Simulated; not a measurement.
# BW (Cmcm): further runs

The runs below take BW through relaxation of cell and atoms, with PBEsol, PBEsol+D3(BJ), PBEsol+D3(BJ)-ATM, PBEsol+D4.

Program: an electronic-structure code. These are calculated values, not measurements. Logs are shortened: lines on timing, memory, paths and dates and some standing lists are left out, and cuts for length are marked.

### 1 Starting point

Symmetry: Cmcm, No. 63, orthorhombic system. The conventional cell has a = 3.162 Å, b = 8.482 Å, c = 3.095 Å, α = 90.00°, β = 90.00°, γ = 90.00°. Around W (site symmetry m2m) lie 7 B at 2.32 to 2.50 Å. B (site symmetry m2m) is surrounded by 2 B at 1.86 Å.

The cell comes from a database or a generator and needn't be the stable form of this composition.

### 2 Relaxation of cell and atoms, PBEsol

input.yaml

```yaml
crystal:
  lattice:
    - [1.58090606, -4.24111568, 0.0]
    - [1.58090606, 4.24111568, 0.0]
    - [0.0, 0.0, 3.0951265]
  atoms:
    - { symbol: W, position: [0.14461477, 0.85538523, 0.25] }
    - { symbol: W, position: [0.85538523, 0.14461477, 0.75] }
    - { symbol: B, position: [0.43897816, 0.56102184, 0.25] }
    - { symbol: B, position: [0.56102184, 0.43897816, 0.75] }
hamiltonian:
  xc: pbesol
  pseudopotentials: { kind: paw }
kpoints:
  mp_grid: { grid: [9, 9, 9] }
scf:
  occupations: { method: fermi_dirac, width: 0.05 }
output:
  forces: true
  stress: true
  eigenvalues: true
relax:
  f_tol: 0.01
  max_steps: 40
  cell: { stress_tol: 0.05 }
```

Potentials or basis: built-in PAW.

The run is started by

```bash
$ dft run input.yaml --threads 2 --pin off --max-ram 5632MiB --backend cpu --events-out ev --progress --plain --runs-dir out
```

What it wrote:

```text
Warning: RAYON_NUM_THREADS=2 ignored (pool sized by the plan → 2); use --threads N
Engine: dft, aarch64-unknown-linux-gnu
Pseudopotentials: kind: paw
Pseudopotential: W, paw, valence charge 14, recommended cutoff 420 eV (normal), W.paw
Pseudopotential: B, paw, valence charge 3, recommended cutoff 420 eV (normal), B.paw
Functional definition: PBEsol
  exchange = pbesol_x
  correlation = pbesol_c
Crystal: 4 atoms, lattice volume = 41.504 Å³
Basis set: ecut = 420 eV, 813 PW (Γ), exchange–correlation on 64×64×48 points (8 copies of the dense FFT grid, shifted against one another)
Bands: 21, of which v1, the nominal top of the filled ones, is band 17 counted from 1 (16 counted from 0)
Symmetry: 8 space group operations
Space group: Cmcm (ITA 63), of the structure as read, at distance tolerance 3.5e-5 Å
k-points: 125 of 729
Non-local potential: W, projectors of the file, l = 0: 3, l = 1: 2, l = 2: 2, l = 3: 1
Non-local potential: B, projectors of the file, l = 0: 2, l = 1: 2, l = 2: 1
PAW form: soft (Blöchl's): semilocal exchange-correlation on the pseudo side does not see the compensation charge
PAW frozen core: W, regenerated for the run's functional, and the local potential with it (the file was generated under x = pbe(κ = 0.804, μ = 0.2195149727645171), c = pbe(β = 0.06672455060314922))
PAW frozen core: B, regenerated for the run's functional, and the local potential with it (the file was generated under x = pbe(κ = 0.804, μ = 0.2195149727645171), c = pbe(β = 0.06672455060314922))
PAW one-centre angular grid: W, 590 points (default); XC on 64 Gauss nodes
PAW one-centre angular grid: B, 110 points (default); XC on 64 Gauss nodes
Initial density: superposition of atomic densities (neutral atoms: chi_scale 0, normalization atom), corrected by the library's trained network
Initial wavefunctions: pseudopotential atomic-orbital guess
Functional: x = pbesol(κ = 0.804, μ = 0.12345679012345678), c = pbesol(β = 0.046)
SCF iter   1: F=—  HF=-20820.140490 eV  |F-HF|=—  |Δ(HF+E_count)|=         —  Δρ=7.03e-3  dr2=3.22e-2  ethr=1.77e-3  ⟨swp⟩=5.7  Hψ=12481  notcnv=0
preconditioner: auto → Kerker (q_TF=auto, 2.639 Å⁻¹)  [metal: Δε(μ)=0.045 eV  Ē_g=7.486 eV  σ=0.050 eV  W_gap=0.22  n_scr=12 (ndim 8)  ℏωp=24.5 eV  f_vac=0.000  D(μ)=1.41/eV (n_scr^D=8)]
SCF iter   2: F=—  HF=-20820.133755 eV  |F-HF|=—  |Δ(HF+E_count)|=   6.73e-3  Δρ=3.30e-3  dr2=6.41e-3  ethr=9.48e-5  ⟨swp⟩=1.1  Hψ=3634  notcnv=0
SCF iter   3: F=—  HF=-20820.132115 eV  |F-HF|=—  |Δ(HF+E_count)|=   1.64e-3  Δρ=5.25e-4  dr2=1.01e-4  ethr=1.88e-5  ⟨swp⟩=2.0  Hψ=3713  notcnv=0
SCF iter   4: F=—  HF=-20820.132095 eV  |F-HF|=—  |Δ(HF+E_count)|=   1.93e-5  Δρ=6.50e-5  dr2=1.36e-6  ethr=2.96e-7  ⟨swp⟩=2.1  Hψ=3951  notcnv=0
SCF iter   5: F=—  HF=-20820.132093 eV  |F-HF|=—  |Δ(HF+E_count)|=   2.13e-6  Δρ=1.10e-5  dr2=9.06e-8  ethr=4.00e-9  ⟨swp⟩=2.0  Hψ=3909  notcnv=0
SCF iter   6: F=-20820.132093 eV  HF=-20820.132093 eV  |F-HF|=2.55e-10  |Δ(HF+E_count)|=   1.83e-8  Δρ=1.56e-6  dr2=7.24e-10  ethr=2.66e-10  ⟨swp⟩=3.2  Hψ=9650  notcnv=0
SCF 1 converged in 6 iterations: F = -20820.132093 eV  dr2 = 7.24e-10
relax step   1: F+E_penalty+E_count = -20820.13209329 eV  Δ(F+E_penalty+E_count) = +0.000e0 eV  max|allowed force component| = 3.747e-2 eV/Å  Δτ_max = 0.0000 Å  P = -3.869 GPa  Ω = 41.504 Å³  (6 SCF iters, dr2 threshold 1.00e-7 eV, accepted)
Crystal: 4 atoms, lattice volume = 40.647 Å³
Basis set: ecut = 420 eV, 805 PW (Γ), exchange–correlation on 64×64×48 points (8 copies of the dense FFT grid, shifted against one another)
Initial density: handed on by an earlier stage of this run
Initial wavefunctions: those handed on with the density
iter 1 solved again at ethr=9.62e-6 eV; its pass at ethr=3.10e-3 eV (dr2=3.27e-3 eV) is discarded
SCF iter   1: F=—  HF=-20820.133704 eV  |F-HF|=—  |Δ(HF+E_count)|=         —  Δρ=2.49e-3  dr2=3.27e-3  ethr=9.62e-6  ⟨swp⟩=1.8  Hψ=14728  notcnv=0
preconditioner: auto → Kerker (q_TF=auto, 2.648 Å⁻¹)  [metal: Δε(μ)=0.032 eV  Ē_g=7.673 eV  σ=0.050 eV  W_gap=0.16  n_scr=12 (ndim 8)  ℏωp=24.7 eV  f_vac=0.000  D(μ)=1.33/eV (n_scr^D=8)]
SCF iter   2: F=—  HF=-20820.132936 eV  |F-HF|=—  |Δ(HF+E_count)|=   7.68e-4  Δρ=1.28e-3  dr2=8.06e-4  ethr=9.61e-6  ⟨swp⟩=2.3  Hψ=3397  notcnv=0
SCF iter   3: F=—  HF=-20820.132681 eV  |F-HF|=—  |Δ(HF+E_count)|=   2.55e-4  Δρ=2.18e-4  dr2=2.97e-5  ethr=2.37e-6  ⟨swp⟩=2.0  Hψ=3715  notcnv=0
SCF iter   4: F=—  HF=-20820.132674 eV  |F-HF|=—  |Δ(HF+E_count)|=   7.45e-6  Δρ=2.77e-5  dr2=3.84e-7  ethr=1.18e-9  ⟨swp⟩=5.0  Hψ=14135  notcnv=0
[... 31 lines left out ...]
basis re-selected at this cell: Δ(F+E_penalty+E_count) = +4.067e-4 eV, ΔP = -0.009 GPa vs the last step (what re-selecting the basis moved, of the pressure what is left beyond the Pulay correction that the steps carried, after the strain that the cell walked since its last selection, with what the two solves' SCF thresholds leave and, on support functions, any second-order correction that the steps lacked; it is no measure of the basis error at this ecutwfc). This SCF's stress stands 5.52e-2 GPa from its target on what of the cell is left free (relax.cell.stress_tol is 5.00e-2 GPa) and its largest allowed force component is 5.29e-3 eV/Å (relax.f_tol is 1.00e-2 eV/Å): not within both, so this SCF does not close the relaxation
Crystal: 4 atoms, lattice volume = 41.047 Å³
iter 1 solved again at ethr=2.06e-9 eV; its pass at ethr=3.10e-3 eV (dr2=7.00e-7 eV) is discarded
SCF iter   1: F=—  HF=-20820.137809 eV  |F-HF|=—  |Δ(HF+E_count)|=         —  Δρ=3.47e-5  dr2=7.19e-7  ethr=2.06e-9  ⟨swp⟩=2.1  Hψ=14413  notcnv=0
preconditioner: auto → Kerker (q_TF=auto, 2.644 Å⁻¹)  [metal: Δε(μ)=0.049 eV  Ē_g=7.599 eV  σ=0.050 eV  W_gap=0.23  n_scr=12 (ndim 8)  ℏωp=24.6 eV  f_vac=0.000  D(μ)=1.38/eV (n_scr^D=8)]
SCF iter   2: F=—  HF=-20820.137808 eV  |F-HF|=—  |Δ(HF+E_count)|=   8.59e-7  Δρ=1.96e-5  dr2=2.27e-7  ethr=2.06e-9  ⟨swp⟩=1.6  Hψ=3169  notcnv=0
SCF iter   3: F=—  HF=-20820.137808 eV  |F-HF|=—  |Δ(HF+E_count)|=   6.90e-8  Δρ=3.06e-6  dr2=8.22e-9  ethr=6.68e-10  ⟨swp⟩=2.0  Hψ=3592  notcnv=0
SCF iter   4: F=-20820.137808 eV  HF=-20820.137808 eV  |F-HF|=7.28e-11  |Δ(HF+E_count)|=   2.75e-9  Δρ=6.91e-7  dr2=1.53e-10  ethr=2.24e-11  ⟨swp⟩=4.7  Hψ=8787  notcnv=0
SCF 6 converged in 4 iterations: F = -20820.137808 eV  dr2 = 1.53e-10
relax step   6: F+E_penalty+E_count = -20820.13780835 eV  Δ(F+E_penalty+E_count) = -3.188e-6 eV  max|allowed force component| = 8.362e-4 eV/Å  Δτ_max = 0.0002 Å  P = -0.002 GPa  Ω = 41.047 Å³  energy of the carried Pulay correction = +1.199e-6 eV  (4 SCF iters, dr2 threshold 7.62e-9 eV, accepted)
iter 1 solved again at ethr=3.03e-9 eV; its pass at ethr=3.10e-3 eV (dr2=1.03e-6 eV) is discarded
SCF iter   1: F=—  HF=-20820.137804 eV  |F-HF|=—  |Δ(HF+E_count)|=         —  Δρ=1.06e-6  dr2=1.86e-10  ethr=3.03e-9  ⟨swp⟩=4.0  Hψ=21209  notcnv=0
SCF iter   2: F=—  HF=-20820.137803 eV  |F-HF|=—  |Δ(HF+E_count)|=   7.27e-7  Δρ=5.59e-7  dr2=6.90e-11  ethr=1.00e-12  ⟨swp⟩=3.0  Hψ=5563  notcnv=0
SCF iter   3: F=-20820.137803 eV  HF=-20820.137803 eV  |F-HF|=1.09e-11  |Δ(HF+E_count)|=  1.82e-11  Δρ=1.19e-7  dr2=7.05e-12  ethr=1.00e-12  ⟨swp⟩=6.6  Hψ=10700  notcnv=0
SCF 7 converged in 3 iterations: F = -20820.137803 eV  dr2 = 7.05e-12
relax step   7: F+E_penalty+E_count = -20820.13780286 eV  Δ(F+E_penalty+E_count) = +5.487e-6 eV  max|allowed force component| = 8.314e-4 eV/Å  Δτ_max = 0.0000 Å  P = -0.002 GPa  Ω = 41.047 Å³  stress off target by 4.72e-3 GPa  SCF on the basis re-selected at this cell (its energy is not comparable with the rows above)  (3 SCF iters)
basis re-selected at this cell: Δ(F+E_penalty+E_count) = +5.487e-6 eV, ΔP = -0.000 GPa vs the last step (what re-selecting the basis moved, of the pressure what is left beyond the Pulay correction that the steps carried, after the strain that the cell walked since its last selection, with what the two solves' SCF thresholds leave and, on support functions, any second-order correction that the steps lacked; it is no measure of the basis error at this ecutwfc). This SCF's stress stands 4.72e-3 GPa from its target on what of the cell is left free (relax.cell.stress_tol is 5.00e-2 GPa) and its largest allowed force component is 8.31e-4 eV/Å (relax.f_tol is 1.00e-2 eV/Å): within both
SCF converged after 3 iterations
Free energy (F): -20820.137803 eV
Harris-Foulkes:  -20820.137803 eV  (|F-HF|=1.09e-11)
Internal energy: -20820.126154 eV  (E = F + TS)
E sigma→0 (E₀):  -20820.131978 eV
Entropy (-TS):   -0.011649 eV (-2.912 meV/atom)
Fermi energy:    21.909038 eV
--- Per-component energies (eV) ---
  E_band       = -120.415075
  E_kinetic    = 1008.172975
  E_local      = -1277.549100  (includes V_loc(G=0)·N_el)
  E_nonlocal   = 27.530856
  E_hartree    = 470.626866
  E_xc         = -598.715401
  E_vxc        = -559.055116  (∫ρ·V_xc dr)
  E_paw        = -17023.680949  (= ΣΔE_a)
  E_vpaw       = -260.768352  (= ΣTr[D̂ρ^β])
  E_aug_tail   = -0.000132  (compensation charges beyond the density's cutoff)
  E_ewald      = -3426.984275
  E_core_change = 0.473006  (= ΣΔE_core)
  E_smearing   = -0.011649  (= −TS)
  E_closure    = 0.000000  (closes the sum)
  Σ components = -20820.137803   (vs F -20820.137803, Δ=0.00e0)
--- Forces (eV/Å), atoms counted from 1 ---
  atom   1  W      0.00000000     0.00028868     0.00000000
  atom   2  W      0.00000000    -0.00028868     0.00000000
  atom   3  B      0.00000000    -0.00083138     0.00000000
  atom   4  B      0.00000000     0.00083138     0.00000000
  max |Σ_I F_I| component: 0.00e0 eV/Å
--- Stress (GPa, compression-positive) ---
       -0.000633       0.000000       0.000000
        0.000000      -0.004721       0.000000
        0.000000       0.000000      -0.001035
  P = ⅓ Tr σ = -0.0021 GPa (-0.021 kbar)
--- Band table (eV; the first three rows and the last of 125) ---
  k-point 0: bands = ["-52.6445", "-52.5328", "-17.3656", "-16.9650", "-16.9617", "-16.7272", "-16.5439", "-16.5282", "7.6162", "12.7963", "16.2722", "16.7926", "17.1551", "17.3114", "19.0165", "20.5626", "21.1556", "21.8675", "23.0676", "23.0710", "24.1275"]
  k-point 1: bands = ["-52.6396", "-52.5346", "-17.3394", "-16.9905", "-16.9538", "-16.7302", "-16.5948", "-16.5472", "7.8306", "12.9985", "15.8066", "16.9624", "17.0035", "17.4751", "18.7782", "19.9714", "21.1341", "22.1162", "22.9668", "23.1470", "24.0473"]
  k-point 2: bands = ["-52.6260", "-52.5404", "-17.2662", "-17.0580", "-16.9230", "-16.7403", "-16.7242", "-16.6047", "8.4408", "13.5012", "14.7548", "16.6894", "17.3746", "17.7844", "18.1324", "18.7732", "21.3580", "22.7438", "23.1345", "23.4027", "24.1132"]
  k-point 124: bands = ["-52.5801", "-52.5713", "-17.4019", "-17.3785", "-16.8463", "-16.7804", "-16.6001", "-16.5779", "10.7793", "11.6930", "15.3789", "16.3684", "17.7565", "17.9514", "18.1127", "18.8313", "20.3669", "21.3589", "21.6753", "22.4029", "24.0849"]
--- Relaxed structure (5 steps of the walk, 4 accepted, 2 SCFs on fresh bases) ---
  F+E_penalty+E_count = -20820.13780286 eV   max|allowed force component| = 8.314e-4 eV/Å   (the final SCF, on the basis selected at the relaxed cell)
  cell:  # Å, volume = 41.0472 Å³
    - [1.5749253300933317, -4.22625901535234, 0.0]
    - [1.5749253300933317, 4.22625901535234, 0.0]
    - [0.0, 0.0, 3.0834526770767763]
  atoms:
    - { symbol: W, position: [0.14475343914636973, 0.8552465608536303, 0.24999999999999997] }
    - { symbol: W, position: [0.8552465608536303, 0.14475343914636973, 0.7499999999999999] }
    - { symbol: B, position: [0.43860438203884083, 0.5613956179611592, 0.24999999999999997] }
    - { symbol: B, position: [0.5613956179611592, 0.43860438203884083, 0.7499999999999999] }
```

It took 25 s on 2 threads of Arm Neoverse V1, shared host; peak memory 0.4 GiB.

What came out:

```
Free energy                            : -20820.1378 eV
Relaxed volume                         : 10.26 Å³/atom
Relaxed cell                           : a = 4.510 Å, b = 4.510 Å, c = 3.083 Å, α = 90.00°, β = 90.00°, γ = 139.12°
Space group after relaxing (to 0.05 Å) : Cmcm (No. 63)
Energy gained by relaxing              : 1.4 meV/atom
Ionic steps                            : 6
Pressure after relaxing                : 0.0 GPa
Band gap on the k mesh                 : none (metal or under the smearing width)
```

The path:
```tsv
step	energy change (eV)	largest force (eV/Å)	volume (Å³)
1	0.0000	0.0375	41.50
2	-0.0061	0.0110	41.06
3	-0.0061	0.0054	41.05
4	-0.0057	0.0053	41.05
5	-0.0057	0.0008	41.05
6	-0.0057	0.0008	41.05
```

Final structure:
```xyz
4
Lattice="1.5749 -4.2263 0.0000 1.5749 4.2263 0.0000 0.0000 0.0000 3.0835" Properties=species:S:1:pos:R:3 pbc="T T T"
W     1.5749    3.0027    0.7709
W     1.5749   -3.0027    2.3126
B     1.5749    0.5189    0.7709
B     1.5749   -0.5189    2.3126
```

Levels at points of the mesh, in eV from the Fermi level:
```csv
k point,band 13,band 14,band 15,band 16,band 17,band 18,band 19,band 20,band 21
"(0.00, 0.00, 0.00)",-4.75,-4.60,-2.89,-1.35,-0.75,-0.04,1.16,1.16,2.22
```

Caveat: the plane-wave basis is chosen anew once the cell has moved, so the energies of steps on either side of that aren't comparable; the PAW data sets come from PBE, with cores solved anew for the run's functional, which leaves a small shift of forces and pressure.

### 3 Relaxation of cell and atoms, PBEsol+D3(BJ)

Edit input.yaml of step 2 so:

```diff
@@ -13,2 +13,3 @@
   pseudopotentials: { kind: paw }
+  dispersion: d3bj
 kpoints:
```

Potentials or basis: built-in PAW.

The run is started by

```bash
$ dft run input.yaml --threads 2 --pin off --max-ram 5632MiB --backend cpu --events-out ev --progress --plain --runs-dir out
```

It took 29 s on 2 threads of Arm Neoverse V1, shared host; peak memory 0.41 GiB.

Results (log left out):

- Free energy: -20822.1474 eV
- Relaxed volume: 10.04 Å³/atom
- Relaxed cell: a = 4.479 Å, b = 4.479 Å, c = 3.062 Å, α = 90.00°, β = 90.00°, γ = 139.16°
- Space group after relaxing (to 0.05 Å): Cmcm (No. 63)
- Energy gained by relaxing: 12.5 meV/atom
- Ionic steps: 7
- Pressure after relaxing: 0.0 GPa
- Band gap on the k mesh: none (metal or under the smearing width)

The path:
```
step  energy change (eV)  largest force (eV/Å)  volume (Å³)
   1              0.0000                0.0393        41.50
   2             -0.0504                0.0389        40.26
   3             -0.0510                0.0125        40.17
   4             -0.0510                0.0026        40.17
   5             -0.0499                0.0022        40.17
   6             -0.0499                0.0001        40.16
   7             -0.0499                0.0001        40.16
```

Final structure:
```
CELL_PARAMETERS angstrom
1.56277 -4.19716 0.00000
1.56277 4.19716 0.00000
0.00000 0.00000 3.06162
ATOMIC_POSITIONS crystal
W 0.14497 0.85503 0.25000
W 0.85503 0.14497 0.75000
B 0.43854 0.56146 0.25000
B 0.56146 0.43854 0.75000
```

Levels at points of the mesh, in eV from the Fermi level:
| k point | band 13 | band 14 | band 15 | band 16 | band 17 | band 18 | band 19 | band 20 | band 21 |
| --- | --- | --- | --- | --- | --- | --- | --- | --- | --- |
| (0.00, 0.00, 0.00) | -4.84 | -4.70 | -2.96 | -1.38 | -0.77 | -0.05 | 1.21 | 1.21 | 2.25 |

Caveat: the plane-wave basis is chosen anew once the cell has moved, so the energies of steps on either side of that aren't comparable; pairwise dispersion overbinds metals, which lowers pressure and volume; the PAW data sets come from PBE, with cores solved anew for the run's functional, which leaves a small shift of forces and pressure.

### 4 Relaxation of cell and atoms, PBEsol+D3(BJ)-ATM

Edit input.yaml of step 3 so:

```diff
@@ -13,3 +13,3 @@
   pseudopotentials: { kind: paw }
-  dispersion: d3bj
+  dispersion: d3bjatm
 kpoints:
```

The run is started by

```bash
$ dft run input.yaml --threads 2 --pin off --max-ram 5632MiB --backend cpu --events-out ev --progress --plain --runs-dir out
```

It took 31 s on 2 threads of Arm Neoverse V1, shared host; peak memory 0.4 GiB.

Results (log left out):

```yaml
Free_energy: -20821.9148 eV
Relaxed_volume: 10.09 Å³/atom
Relaxed_cell: a = 4.486 Å, b = 4.486 Å, c = 3.067 Å, α = 90.00°, β = 90.00°, γ = 139.15°
Space_group_after_relaxing_to_0.05_Å: Cmcm (No. 63)
Energy_gained_by_relaxing: 9.0 meV/atom
Ionic_steps: 7
Pressure_after_relaxing: 0.0 GPa
Band_gap_on_the_k_mesh: none (metal or under the smearing width)
```

Step by step:
```
step  energy change (eV)  largest force (eV/Å)  volume (Å³)
   1              0.0000                0.0394        41.50
   2             -0.0367                0.0302        40.44
   3             -0.0371                0.0112        40.37
   4             -0.0371                0.0033        40.37
   5             -0.0362                0.0030        40.37
   6             -0.0362                0.0001        40.36
   7             -0.0362                0.0001        40.36
```

Final structure:
```
CELL_PARAMETERS angstrom
1.56550 -4.20373 0.00000
1.56550 4.20373 0.00000
0.00000 0.00000 3.06659
ATOMIC_POSITIONS crystal
W 0.14493 0.85507 0.25000
W 0.85507 0.14493 0.75000
B 0.43855 0.56145 0.25000
B 0.56145 0.43855 0.75000
```

Levels at points of the mesh, in eV from the Fermi level:
| k point | band 13 | band 14 | band 15 | band 16 | band 17 | band 18 | band 19 | band 20 | band 21 |
| --- | --- | --- | --- | --- | --- | --- | --- | --- | --- |
| (0.00, 0.00, 0.00) | -4.82 | -4.67 | -2.94 | -1.37 | -0.77 | -0.04 | 1.20 | 1.20 | 2.24 |

Caveat: the plane-wave basis is chosen anew once the cell has moved, so the energies of steps on either side of that aren't comparable; pairwise dispersion overbinds metals, which lowers pressure and volume; the PAW data sets come from PBE, with cores solved anew for the run's functional, which leaves a small shift of forces and pressure. Spin-orbit coupling is left out, which matters for the levels of W.

(Continued in part 2 of 2.)
